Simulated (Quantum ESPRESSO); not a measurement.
Input of a Quantum ESPRESSO 7.5 run:

File pw.in:

```
&CONTROL
  calculation = 'scf'
  prefix = 'pwscf'
  outdir = './tmp'
  pseudo_dir = './pseudo'
  tprnfor = .true.
  tstress = .true.
  disk_io = 'nowf'
/
&SYSTEM
  ibrav = 0
  nat = 2
  ntyp = 2
  ecutwfc = 60
  nbnd = 21
  occupations = 'smearing'
  smearing = 'fd'
  degauss = 0.00367493
/
&ELECTRONS
  conv_thr = 4d-10
  electron_maxstep = 120
  mixing_beta = 0.5
/
ATOMIC_SPECIES
Hf   178.4900 Hf-sp.oncvpsp.upf
Tc    97.9072 Tc_ONCV_PBE-1.0.oncvpsp.upf
CELL_PARAMETERS angstrom
   3.2700000000    0.0000000000    0.0000000000
   0.0000000000    3.2700000000    0.0000000000
   0.0000000000    0.0000000000    3.2700000000
ATOMIC_POSITIONS crystal
Hf    -0.0055180000    0.0056370000    0.0031120000
Tc     0.5027560000    0.5044670000    0.4972200000
K_POINTS automatic
8 8 8 0 0 0
```

Potentials or basis: SSSP 1.3 efficiency PBE.

Run with:

```bash
$ OMP_NUM_THREADS=1 pw.x -in pw.in > pw.out
```

Task: Predict the pressure.

Result: -0.6 GPa.

Task: Predict the band gap on the k mesh.

Result: None (metal or under the smearing width).

Task: Predict the largest force.

Result: 0.249 eV/Å.

Forces on the atoms (eV/Å):
```
Hf   0.202 -0.028 -0.144
Tc  -0.202  0.028  0.144
```

Spin-orbit coupling is left out, which matters for the levels of Hf.

The PBE single point behind this (2 atoms in its input) took 1.8 min of wall time on one thread of Arm Neoverse V1. The host was shared with other jobs, which can slow a run.
